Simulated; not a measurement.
FeS: computed properties

These are results of an electronic-structure code, DFT PBE+D3(BJ), scalar-relativistic, plane waves, PAW, not measurements.

Plane waves to 420 eV, a k mesh through Γ of 12×12×10 on the computed 4-atom cell and Gaussian smearing (0.10 eV); no spin polarisation.

The structure is relaxed at this level of theory with its symmetry kept. This form isn't the usual stable structure of the compound, though it has been observed.

```
Fe S
1.0
     3.56582    0.00000    0.00000
     0.00000    3.56582    0.00000
     0.00000    0.00000    4.86756
Fe S
2 2
Cartesian
  0.0000 0.0000 0.0000
  1.7829 1.7829 0.0000
  1.7829 0.0000 1.2121
  0.0000 1.7829 3.6555
```

- Space group: P4/nmm (No. 129)
- Volume per atom: 15.47 Å³
- Kohn–Sham band gap: none (metal)
- Density of states at the Fermi level: 1.76 states/eV per cell
- Löwdin character within 0.5 eV of the Fermi level: Fe 3d 82 %, S 3p 13 %
- Bader charges (e): Fe (2 in the cell) 0.57, S (2 in the cell) -0.57

A ferromagnetic start lost its moments in a first run, so spin was left out; other magnetic orders weren't tried.

Cost: 9 runs of about 6.5 core-minutes in all, on Intel Xeon 6975P-C (Granite Rapids) (shared hosts).